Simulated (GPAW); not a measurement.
NbCo3:

```
CELL_PARAMETERS angstrom
3.61448 0.00000 0.00000
0.00000 3.61448 0.00000
0.00000 0.00000 3.61448
ATOMIC_POSITIONS crystal
Nb 0.00000 0.00000 0.00000
Co 0.00000 0.50000 0.50000
Co 0.50000 0.00000 0.50000
Co 0.50000 0.50000 0.00000
```

The cell comes from a database or a generator and needn't be the stable form of this composition.

Base run:

```yaml
Program: GPAW 26.7.0
Functional: PBEsol
Potentials_or_basis: PAW data sets generated in the run's folder for this functional
Cutoff: 600 eV
Basis: pw
k_mesh: 7 × 7 × 7
Occupations: fermi-dirac, width 0.05 eV
Spin: collinear spin, ferromagnetic start
Starting_moments: "[0.0, 2.0, 2.0, 2.0] μB"
Hubbard_terms: Co d U = 3 eV
```

Its results: pressure -1.3 GPa; net moment 1.80 μB per cell; site moments Nb -0.52; Co +0.94 μB.

Task: The run is repeated on the same cell with these changes: hubbard terms from Co d U = 3 eV to Co d U = 4 eV. What comes out?

Result: Pressure 2.7 GPa; net moment 2.00 μB per cell; site moments Nb -0.64; Co +1.11 μB.

Caveats: the U is typed as a test and isn't derived for this compound.

Time and hardware: two timed runs behind this (PBEsol+U band structure; inputs of 4 atoms) took 5.1 min of wall time each, on one thread of Arm Neoverse V1. The hosts were shared with other jobs, which can slow a run.
